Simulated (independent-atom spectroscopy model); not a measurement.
## CsSbF₆: calculated X-ray and electron spectroscopy data

Density 4.109 g/cm³ (from a cell in the Crystallography Open Database); formula mass 369 g/mol; mass fractions Cs 36.1 %, Sb 33.0 %, F 30.9 %.

**Photoelectron survey.** Simulated survey. Each area is atoms × Dirac-Hartree-Slater cross section × dipole angular factor (unpolarised light) × TPP-2M mean free path, with flat transmission and tabulated elemental binding energies, so there are no chemical shifts. The TPP-2M gap parameter is set to 0, which shortens the paths if the solid is an insulator. At this photon energy non-dipole terms are ignored and TPP-2M is extrapolated. Listed are full shells bound by more than 14 eV, with kinetic energy above 150 eV and area above 1 % of the strongest (a doublet is listed only if both partners pass the cuts on binding and kinetic energy, and then whole if its stronger partner passes 1 %); Auger lines and the 2s levels of N, O and F are left out, and shallow levels are bands in real solids.

Conditions: photon energy 2984.3 eV, 60° between source and analyser.

```tsv
binding energy (eV)	assignment	relative intensity
22.7	Cs 5s	1.7
32.1	Sb 4d5/2	7.7
33.3	Sb 4d3/2	5.4
77.5	Cs 4d5/2	13.8
79.8	Cs 4d3/2	9.8
95.6	Sb 4p	21.7
153.2	Sb 4s	7.5
161.3	Cs 4p3/2	19.5
172.4	Cs 4p1/2	10.3
232.3	Cs 4s	9.4
528.2	Sb 3d5/2	50.9
537.5	Sb 3d3/2	35.8
685.4	F 1s	100.0
726.6	Cs 3d5/2	73.8
740.5	Cs 3d3/2	52.0
766.4	Sb 3p3/2	63.3
812.7	Sb 3p1/2	32.7
940.0	Sb 3s	26.0
1003.0	Cs 3p3/2	73.3
1071.0	Cs 3p1/2	36.9
1211.0	Cs 3s	27.3
```

**Electron mean free paths.** Calculated: TPP-2M for λ, Dirac partial waves of free atoms for elastic scattering, and the effective attenuation length L = λ(1 − 0.738 ω), ω being the single-scattering albedo. The TPP-2M gap parameter is set to 0, which shortens the paths if the solid is an insulator. Both formulas are extrapolated above 2 keV.

TPP-2M valence count per formula unit: 48; free-electron plasmon energy 21.1 eV.

| energy (eV) | inelastic λ (nm) | elastic (nm) | transport (nm) | albedo | attenuation length (nm) |
| --- | --- | --- | --- | --- | --- |
| 200 | 0.694 | 0.696 | 1.79 | 0.280 | 0.551 |
| 300 | 0.882 | 0.827 | 2.52 | 0.259 | 0.713 |
| 471 | 1.19 | 1.04 | 3.92 | 0.233 | 0.986 |
| 500 | 1.24 | 1.07 | 4.15 | 0.230 | 1.03 |
| 633 | 1.47 | 1.21 | 5.38 | 0.215 | 1.24 |
| 700 | 1.58 | 1.28 | 6.00 | 0.209 | 1.34 |
| 5000 | 7.55 | 4.32 | 84.2 | 0.082 | 7.09 |
| 8000 | 11.2 | 5.96 | 172 | 0.061 | 10.7 |

**Photon attenuation.** Mixture-rule values, computed from tabulated elemental coefficients (Elam et al. 2002): photoabsorption, coherent and incoherent scattering.

```csv
hν (keV),μ/ρ (cm²/g),half-value layer (mm),photo (%),coherent (%),incoherent (%)
1.68,2535,0.000666,99.8,0.2,0.0
2.14,1407,0.00120,99.6,0.4,0.0
8.048,204.5,0.00825,98.8,1.2,0.0
8.36,184.9,0.00912,98.7,1.3,0.0
15,39.04,0.0432,96.4,3.4,0.2
17.48,25.85,0.0653,95.3,4.3,0.4
40,15.36,0.110,97.0,2.3,0.8
80,2.483,0.679,90.6,4.5,4.9
356,0.1260,13.4,26.5,5.8,67.6
511,0.09100,18.5,14.4,4.0,81.6
```
